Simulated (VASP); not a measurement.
# Al2O3 (R-3) in VASP: notebook

Runs on Al2O3. Level: PBE. Tasks: band structure.

All numbers are computed with VASP 6.6.1; they aren't measurements. Logs are shortened: lines on timing, memory, paths and dates and some standing lists are left out, and cuts for length are marked.

## Step 1: The structure

Symmetry: R-3, No. 148, trigonal system. Conventional cell: a = 4.798 Å, b = 4.798 Å, c = 13.388 Å, α = 90.00°, β = 90.00°, γ = 120.00°. Al (site symmetry 3) is surrounded by 6 O at 1.83 to 2.00 Å. Al (site symmetry -3) has 6 O at 1.92 Å as nearest neighbours. Al (site symmetry -3) is surrounded by 6 O at 1.91 Å. Around O (site symmetry 1) lie 4 Al at 1.83 to 2.00 Å.

Measurements of this composition are mostly on another form, of space group No. 167.

## Step 2: Band structure, PBE

File INCAR:

```
SYSTEM = Al2O3
PREC = Accurate
ENCUT = 500
EDIFF = 1E-6
ISMEAR = -1
SIGMA = 0.05
LREAL = .FALSE.
LASPH = .TRUE.
NELM = 100
ALGO = Normal
ISIF = 2
LWAVE = .FALSE.
LCHARG = .FALSE.
GGA = PE
NBANDS = 35
```

File KPOINTS:

```
regular mesh
0
G
  7 7 7
  0 0 0
```

File POSCAR:

```
Al2O3
1.0
    2.3988000139      1.3849478338      4.4627087000
   -2.3988000139      1.3849478338      4.4627087000
    0.0000000000     -2.7698956675      4.4627087000
Al O
4 6
Direct
    0.6931981500      0.6931981500      0.6931981500
    0.3068018500      0.3068018500      0.3068018500
    0.5000000000      0.5000000000      0.5000000000
    0.0000000000      0.0000000000      0.0000000000
    0.1079725200      0.3960377100      0.7203614700
    0.2796385300      0.8920274800      0.6039622900
    0.6039622900      0.2796385300      0.8920274800
    0.3960377100      0.7203614700      0.1079725200
    0.7203614700      0.1079725200      0.3960377100
    0.8920274800      0.6039622900      0.2796385300
```

File KPOINTS_OPT:

```
path GLB1,BZGX,QFP1Z,LP
15
line-mode
reciprocal
 0.0000000000  0.0000000000  0.0000000000  G
 0.5000000000  0.0000000000  0.0000000000  L

 0.5000000000  0.0000000000  0.0000000000  L
 0.5000000000  0.2308730922 -0.2308730922  B1

 0.7691269078  0.5000000000  0.2308730922  B
 0.5000000000  0.5000000000  0.5000000000  Z

 0.5000000000  0.5000000000  0.5000000000  Z
 0.0000000000  0.0000000000  0.0000000000  G

 0.0000000000  0.0000000000  0.0000000000  G
 0.3654365461  0.0000000000 -0.3654365461  X

 0.6345634539  0.3654365461  0.0000000000  Q
 0.5000000000  0.5000000000  0.0000000000  F

 0.5000000000  0.5000000000  0.0000000000  F
 0.6345634539  0.6345634539  0.2308730922  P1

 0.6345634539  0.6345634539  0.2308730922  P1
 0.5000000000  0.5000000000  0.5000000000  Z

 0.5000000000  0.0000000000  0.0000000000  L
 0.7691269078  0.3654365461  0.3654365461  P
```

Potentials or basis: VASP PAW PBE potentials, release 64 (Al, O).

Command:

```
$ cat potpaw_PBE.64/Al/POTCAR potpaw_PBE.64/O/POTCAR > POTCAR
$ mpirun -np 1 vasp_std > vasp.out
```

OUTCAR:

```text
SYSTEM = Al2O3
   PREC = Accurate
   ENCUT = 500
   EDIFF = 1E-6
   ISMEAR = -1
   LREAL = .FALSE.
   LASPH = .TRUE.
   NELM = 100
   ISIF = 2
   GGA = PE

 ion  position               nearest neighbor table
   1  0.693  0.693  0.693-   5 1.83   8 1.83   9 1.83  10 2.00   6 2.00   7 2.00   3 2.59   4 2.79
                             4 2.79   4 2.79   2 2.86   2 2.86   2 2.86   3 3.35   3 3.35   3 3.35
   2  0.307  0.307  0.307-  10 1.83   7 1.83   6 1.83   5 2.00   9 2.00   8 2.00   3 2.59   4 2.79
                             4 2.79   4 2.79   1 2.86   1 2.86   1 2.86   3 3.35   3 3.35   3 3.35
   3  0.500  0.500  0.500-   7 1.92   8 1.92   6 1.92   9 1.92   5 1.92  10 1.92   1 2.59   2 2.59
                             2 3.35   1 3.35   2 3.35   2 3.35   1 3.35   1 3.35
   4  0.000  0.000  0.000-   7 1.91   8 1.91   6 1.91   9 1.91   5 1.91  10 1.91   1 2.79   1 2.79
                             2 2.79   2 2.79   1 2.79   2 2.79
   5  0.108  0.396  0.720-   1 1.83   4 1.91   3 1.92   2 2.00
   6  0.280  0.892  0.604-   2 1.83   4 1.91   3 1.92   1 2.00
   7  0.604  0.280  0.892-   2 1.83   4 1.91   3 1.92   1 2.00
   8  0.396  0.720  0.108-   1 1.83   4 1.91   3 1.92   2 2.00
   9  0.720  0.108  0.396-   1 1.83   4 1.91   3 1.92   2 2.00
  10  0.892  0.604  0.280-   2 1.83   4 1.91   3 1.92   1 2.00

  LATTYP: Found a trigonal (rhomboedric) cell.
 ALAT       =     5.2524366679
 COS(alpha) =     0.5828459811

  Lattice vectors:

 A1 = (   2.3988000139,   1.3849478338,   4.4627087000)
 A2 = (  -2.3988000139,   1.3849478338,   4.4627087000)
 A3 = (   0.0000000000,  -2.7698956675,   4.4627087000)

Analysis of symmetry for initial positions (statically):
=====================================================================
 Subroutine PRICEL returns:
 Original cell was already a primitive cell.

 Routine SETGRP: Setting up the symmetry group for a
 trigonal (rhombohedral) supercell.

 Subroutine GETGRP returns: Found  6 space group operations
 (whereof  6 operations were pure point group operations)
 out of a pool of 12 trial point group operations.

The static configuration has the point symmetry S_6 .

Analysis of symmetry for dynamics (positions and initial velocities):
=====================================================================
 Subroutine PRICEL returns:
 Original cell was already a primitive cell.

 Routine SETGRP: Setting up the symmetry group for a
 trigonal (rhombohedral) supercell.

 Subroutine GETGRP returns: Found  6 space group operations
 (whereof  6 operations were pure point group operations)
 out of a pool of 12 trial point group operations.

The dynamic configuration has the point symmetry S_6 .

 Subroutine INISYM returns: Found  6 space group operations
 (whereof  6 operations are pure point group operations),
 and found     1 'primitive' translations

----------------------------------------------------------------------------------------

                                     Primitive cell

  volume of cell :      88.9564

  direct lattice vectors                    reciprocal lattice vectors
     2.398800014  1.384947834  4.462708700     0.208437551  0.120341476  0.074693052
    -2.398800014  1.384947834  4.462708700    -0.208437551  0.120341476  0.074693052
     0.000000000 -2.769895668  4.462708700     0.000000000 -0.240682952  0.074693052

  length of vectors
     5.252436668  5.252436668  5.252436668     0.252006618  0.252006618  0.252006618

  position of ions in fractional coordinates (direct lattice)
     0.693198150  0.693198150  0.693198150
     0.306801850  0.306801850  0.306801850
     0.500000000  0.500000000  0.500000000
     0.000000000  0.000000000  0.000000000
     0.107972520  0.396037710  0.720361470
     0.279638530  0.892027480  0.603962290
     0.603962290  0.279638530  0.892027480
     0.396037710  0.720361470  0.107972520
     0.720361470  0.107972520  0.396037710
     0.892027480  0.603962290  0.279638530

  ion indices of the primitive-cell ions
   primitive index   ion index
                 1           1
                 2           2
                 3           3
                 4           4
                 5           5
                 6           6
                 7           7
                 8           8
                 9           9
                10          10

----------------------------------------------------------------------------------------

 KPOINTS: regular mesh

Automatic generation of k-mesh.
 Grid dimensions read from file:
 generate k-points for:    7    7    7

 Generating k-lattice:

  Cartesian coordinates                     Fractional coordinates (reciprocal lattice)
     0.029776793  0.017191639  0.010670436     0.142857143  0.000000000  0.000000000
    -0.029776793  0.017191639  0.010670436     0.000000000  0.142857143  0.000000000
     0.000000000 -0.034383279  0.010670436    -0.000000000 -0.000000000  0.142857143

  Length of vectors
     0.036000945  0.036000945  0.036000945

  Shift w.r.t. Gamma in fractional coordinates (k-lattice)
     0.000000000  0.000000000  0.000000000

 Subroutine IBZKPT returns following result:
 ===========================================

 Found     60 irreducible k-points:

 Following reciprocal coordinates:
            Coordinates               Weight
  0.000000  0.000000  0.000000      1.000000
  0.142857  0.000000 -0.000000      6.000000
  0.285714  0.000000 -0.000000      6.000000
  0.428571  0.000000 -0.000000      6.000000
  0.142857  0.142857 -0.000000      6.000000
  0.285714  0.142857 -0.000000      6.000000
[... 16 lines left out ...]
  0.142857  0.142857  0.142857      2.000000
  0.285714  0.142857  0.142857      6.000000
 [... further k-points ...]
   k-points           NKPTS =     60   k-points in BZ     NKDIM =     60   number of bands    NBANDS=     35
   number of dos      NEDOS =    301   number of ions     NIONS =     10
   total plane-waves  NPLWV =  64000
   dimension x,y,z NGX =    40 NGY =   40 NGZ =   40
   dimension x,y,z NGXF=    80 NGYF=   80 NGZF=   80
   ions per type =               4   6
   NGX,Y,Z   is equivalent  to a cutoff of  12.66, 12.66, 12.66 a.u.
   NGXF,Y,Z  is equivalent  to a cutoff of  25.32, 25.32, 25.32 a.u.
 SYSTEM =  Al2O3
   PREC   = accura    normal or accurate (medium, high low for compatibility)
   ISTART =      0    job   : 0-new  1-cont  2-samecut
   ICHARG =      2    charge: 1-file 2-atom 10-const
   ISPIN  =      1    spin polarized calculation?
   LNONCOLLINEAR =      F non collinear calculations
   LSORBIT =      F    spin-orbit coupling
   LASPH  =      T    aspherical Exc in radial PAW
   ENCUT  =  500.0 eV  36.75 Ry    6.06 a.u.   9.58  9.58  9.58*2*pi/ulx,y,z
   NELM   =    100;   NELMIN=  2; NELMDL= -5     # of ELM steps
   EDIFF  = 0.1E-05   stopping-criterion for ELM
   LREAL  =      F    real-space projection
   EDIFFG = 0.1E-04   stopping-criterion for IOM
   NSW    =      0    number of steps for IOM
   IBRION =     -1    ionic relax: 0-MD 1-quasi-New 2-CG
   NFREE  =      0    steps in history (QN), initial steepest desc. (CG)
   ISIF   =      2    stress and relaxation
   ISYM   =      2    0-nonsym 1-usesym 2-fastsym
   POTIM  = 0.5000    time-step for ionic-motion
   TEBEG  =    0.0;   TEEND  =   0.0 temperature during run
   PSTRESS=    0.0 pullay stress
   NELECT =      48.0000    total number of electrons
   NUPDOWN=      -1.0000    fix difference up-down
   EMIN   =  10.00;   EMAX   =-10.00  energy-range for DOS
   EFERMI =   0.00;   METHOD = LEGACY
   ISMEAR =    -1;   SIGMA  =   0.05  broadening in eV -4-tet -1-fermi 0-gaus
   EFERMI_NEDOS =   21; number of points for ismear=-14 and -15
   IALGO  =     38    algorithm
   IMIX   =      4    mixing-type and parameters
     AMIX     =   0.40;   BMIX     =  1.00
     AMIX_MAG =   1.60;   BMIX_MAG =  1.00
  volume/ion in A,a.u.               =       8.90        60.03
  Fermi-wavevector in a.u.,A,eV,Ry     =   1.332793  2.518614 24.168548  1.776338
  Thomas-Fermi vector in A             =   2.461701
   LORBIT       =      0    0 simple, 1 ext, 2 COOP (PROOUT), +10 PAW based schemes
   GGA     = PE    functional components
   LHFCALC =     F    Hartree Fock is set to
   AEXX    =    0.0000 exact exchange contribution
   IVDW    =     0    specifies the selected vdW correction
   LEPSILON=     F    determine dielectric tensor
   LRPA    =     F    only Hartree local field effects (RPA)
 non-spin polarized calculation
  energy-cutoff  :      500.00
  volume of cell :       88.96
 maximum number of plane-waves:      2276
   NGX = 19   NGY = 19   NGZ = 19

 number of electron      47.9999997 magnetization

 Free energy of the ion-electron system (eV)
  ---------------------------------------------------
  ext. energy  EPLUGINS =         0.00000000
  ---------------------------------------------------
  free energy    TOTEN  =       -74.07721696 eV

  energy without entropy =      -74.07721696  energy(sigma->0) =      -74.07721696

 E-fermi :   6.6395     XC(G=0): -11.3388

 val. band max:        5.4402788699   @ k =   0.1429   0.1429   0.1429
 cond. band min:      11.5124801551   @ k =   0.0000   0.0000   0.0000
 fundamental gap:      6.0722012851
 Fermi energy:         6.6395485242

 k-point     1 :       0.0000    0.0000    0.0000
  band No.  band energies     occupation
      1     -13.7847      2.00000
      2     -11.3914      2.00000
      3     -11.0493      2.00000
      4     -11.0493      2.00000
      5     -11.0357      2.00000
      6     -11.0357      2.00000
[... 27 lines left out ...]
     34      18.6282      0.00000
     35      19.4511      0.00000
[... 843 lines left out ...]
      5     -10.9729      2.00000
      6     -10.8823      2.00000
[... 27 lines left out ...]
     34      19.0023      0.00000
     35      19.0982      0.00000

 [... further k-points ...]

------------------------ aborting loop because EDIFF is reached ----------------------------------------

  FORCE on cell =-STRESS in cart. coord.  units (eV):
  Direction    XX          YY          ZZ          XY          YZ          ZX
  --------------------------------------------------------------------------------------
  -------------------------------------------------------------------------------------
  Total        4.4570905      4.4570905      4.2589907     -0.0000000      0.0000000      0.0000000
  in kB       80.2758276     80.2758276     76.7078874     -0.0000002      0.0000000      0.0000000
  external PRESSURE =      79.0865142 kB  Pullay stress =       0.0000000 kB

 VOLUME and BASIS-vectors are now :
 -----------------------------------------------------------------------------
  energy-cutoff  :      500.00
  volume of cell :       88.96
      direct lattice vectors                 reciprocal lattice vectors
     2.398800014  1.384947834  4.462708700     0.208437551  0.120341476  0.074693052
    -2.398800014  1.384947834  4.462708700    -0.208437551  0.120341476  0.074693052
     0.000000000 -2.769895668  4.462708700     0.000000000 -0.240682952  0.074693052

 POSITION                                       TOTAL-FORCE (eV/Angst)
 -----------------------------------------------------------------------------------
      0.00000      0.00000      9.28062         0.000000      0.000000      0.066772
      0.00000      0.00000      4.10750         0.000000     -0.000000     -0.066772
      0.00000      0.00000      6.69406         0.000000      0.000000      0.000000
      0.00000      0.00000      0.00000         0.000000      0.000000      0.000000
     -0.69101     -1.29730      5.46401         0.026043     -0.086366      0.228995
     -1.46900     -0.05022      7.92411        -0.061774     -0.065737     -0.228995
      0.77799     -1.24708      7.92411         0.087817     -0.020629     -0.228995
     -0.77799      1.24708      5.46401        -0.087817      0.020629      0.228995
      1.46900      0.05022      5.46401         0.061774      0.065737      0.228995
      0.69101      1.29730      7.92411        -0.026043      0.086366     -0.228995
 -----------------------------------------------------------------------------------
    total drift:                               -0.000000      0.000000     -0.000000

  FREE ENERGIE OF THE ION-ELECTRON SYSTEM (eV)
  ---------------------------------------------------
  free  energy   TOTEN  =       -74.0772169650 eV

  energy  without entropy=      -74.0772169650  energy(sigma->0) =      -74.07721696
```

Run time: 4.3 min. Hardware: 1 thread of Intel Xeon 6975P-C (Granite Rapids), shared host; peak memory 0.35 GiB.

What came out:

* Free energy: -74.0772 eV
* Pressure: 7.9 GPa
* Largest force: 0.246 eV/Å
* Band gap on the k mesh: 6.07 eV, indirect (least direct gap 6.09 eV)
* Band gap along the path: 6.06 eV, indirect (least direct gap 6.09 eV)

Forces in eV/Å, atoms in the order of the input:
```
Al   0.000  0.000  0.067
Al   0.000  0.000 -0.067
Al   0.000  0.000  0.000
Al   0.000  0.000  0.000
O    0.026 -0.086  0.229
O   -0.062 -0.066 -0.229
O    0.088 -0.021 -0.229
O   -0.088  0.021  0.229
O    0.062  0.066  0.229
O   -0.026  0.086 -0.229
```

Levels at the corners of the path, in eV from the valence-band top:
| point | band 22 | band 23 | band 24 | band 25 | band 26 | band 27 |
| --- | --- | --- | --- | --- | --- | --- |
| Γ | -0.05 | -0.03 | -0.03 | 6.06 | 9.01 | 10.90 |
| L | -0.89 | -0.23 | -0.23 | 9.15 | 9.29 | 9.48 |
| L | -0.89 | -0.23 | -0.23 | 9.15 | 9.29 | 9.48 |
| B1 | -0.78 | -0.52 | -0.30 | 9.21 | 9.52 | 9.85 |
| B | -0.78 | -0.52 | -0.30 | 9.21 | 9.52 | 9.85 |
| Z | -0.81 | -0.07 | -0.07 | 8.28 | 8.39 | 10.56 |
| Z | -0.81 | -0.07 | -0.07 | 8.28 | 8.39 | 10.56 |
| Γ | -0.05 | -0.03 | -0.03 | 6.06 | 9.01 | 10.90 |
| Γ | -0.05 | -0.03 | -0.03 | 6.06 | 9.01 | 10.90 |
| X | -0.72 | -0.44 | -0.32 | 8.98 | 9.50 | 9.74 |
| Q | -0.72 | -0.44 | -0.32 | 8.98 | 9.50 | 9.74 |
| F | -0.76 | -0.44 | -0.40 | 9.36 | 9.38 | 9.97 |
| F | -0.76 | -0.44 | -0.40 | 9.36 | 9.38 | 9.97 |
| P1 | -0.74 | -0.61 | -0.32 | 9.52 | 9.54 | 9.90 |
| P1 | -0.74 | -0.61 | -0.32 | 9.52 | 9.54 | 9.90 |
| Z | -0.81 | -0.07 | -0.07 | 8.28 | 8.39 | 10.56 |
| L | -0.89 | -0.23 | -0.23 | 9.15 | 9.29 | 9.48 |
| P | -0.74 | -0.61 | -0.32 | 9.52 | 9.54 | 9.90 |

A hybrid or GW would open this gap; PBE tends to underestimate it.

## Step 3: Band structure, PBE

File INCAR:

```
PREC     = Accurate       # precision mode
ENCUT    = 520            # plane-wave cutoff, eV
EDIFF    = 1E-7           # SCF threshold, eV
ISMEAR   = -1             # smearing method
SIGMA    = 0.05           # smearing width, eV
LREAL    = F              # projectors in reciprocal space
LASPH    = T              # aspherical terms in the spheres
NELM     = 60             # most SCF steps
ALGO     = Normal         # electronic algorithm
ISIF     = 2              # what is computed and relaxed
LWAVE    = F              # write WAVECAR
LCHARG   = F              # write CHGCAR
GGA      = PE             # functional
NBANDS   = 35             # bands
```

File KPOINTS:

```
regular mesh
0
Gamma
  7 7 7
```

POSCAR is that of step 2.

KPOINTS_OPT: that of step 2 with these lines changed.

```diff
@@ -1,3 +1,3 @@
 path GLB1,BZGX,QFP1Z,LP
-15
+20
 line-mode
```

Potentials or basis: VASP PAW PBE potentials, release 64 (Al, O).

Command:

```
$ cat potpaw_PBE.64/Al/POTCAR potpaw_PBE.64/O/POTCAR > POTCAR
$ mpirun -np 1 vasp_std > vasp.out
```

Wall time 5.2 min (1 thread of Intel Xeon 6975P-C (Granite Rapids), shared host); peak memory 0.35 GiB.

Results (log left out):

* Free energy: -74.0769 eV
* Pressure: 8.0 GPa
* Largest force: 0.246 eV/Å
* Band gap on the k mesh: 6.07 eV, indirect (least direct gap 6.09 eV)
* Band gap along the path: 6.06 eV, indirect (least direct gap 6.09 eV)

Forces on the atoms (eV/Å):
```
Al   0.000  0.000  0.067
Al   0.000  0.000 -0.067
Al   0.000  0.000  0.000
Al   0.000  0.000  0.000
O    0.026 -0.086  0.229
O   -0.062 -0.066 -0.229
O    0.088 -0.021 -0.229
O   -0.088  0.021  0.229
O    0.062  0.066  0.229
O   -0.026  0.086 -0.229
```

Stress tensor (GPa, compression positive):
```
8.08 0.00 0.00
0.00 8.08 0.00
0.00 0.00 7.73
```

Levels at the corners of the path, in eV from the valence-band top:
```tsv
point	band 20	band 21	band 22	band 23	band 24	band 25	band 26	band 27	band 28	band 29
Γ	-0.78	-0.78	-0.05	-0.02	-0.02	6.06	9.01	10.90	11.71	11.71
L	-1.00	-0.99	-0.89	-0.23	-0.23	9.15	9.29	9.48	9.71	11.61
L	-1.00	-0.99	-0.89	-0.23	-0.23	9.15	9.29	9.48	9.71	11.61
B1	-1.05	-0.86	-0.78	-0.52	-0.30	9.21	9.52	9.85	10.24	10.42
B	-1.05	-0.86	-0.78	-0.52	-0.30	9.21	9.52	9.85	10.24	10.42
Z	-1.39	-0.81	-0.81	-0.07	-0.07	8.28	8.39	10.56	11.58	12.38
Z	-1.39	-0.81	-0.81	-0.07	-0.07	8.28	8.39	10.56	11.58	12.38
Γ	-0.78	-0.78	-0.05	-0.02	-0.02	6.06	9.01	10.90	11.71	11.71
Γ	-0.78	-0.78	-0.05	-0.02	-0.02	6.06	9.01	10.90	11.71	11.71
X	-1.00	-0.86	-0.72	-0.44	-0.32	8.98	9.50	9.74	10.19	10.45
Q	-1.00	-0.86	-0.72	-0.44	-0.32	8.98	9.50	9.74	10.19	10.45
F	-1.16	-0.88	-0.76	-0.44	-0.40	9.36	9.38	9.97	10.37	10.71
F	-1.16	-0.88	-0.76	-0.44	-0.40	9.36	9.38	9.97	10.37	10.71
P1	-1.26	-0.91	-0.74	-0.61	-0.32	9.52	9.54	9.90	10.27	10.41
P1	-1.26	-0.91	-0.74	-0.61	-0.32	9.52	9.54	9.90	10.27	10.41
Z	-1.39	-0.81	-0.81	-0.07	-0.07	8.28	8.39	10.56	11.58	12.38
L	-1.00	-0.99	-0.89	-0.23	-0.23	9.15	9.29	9.48	9.71	11.61
P	-1.26	-0.91	-0.74	-0.61	-0.32	9.52	9.54	9.90	10.27	10.41
```
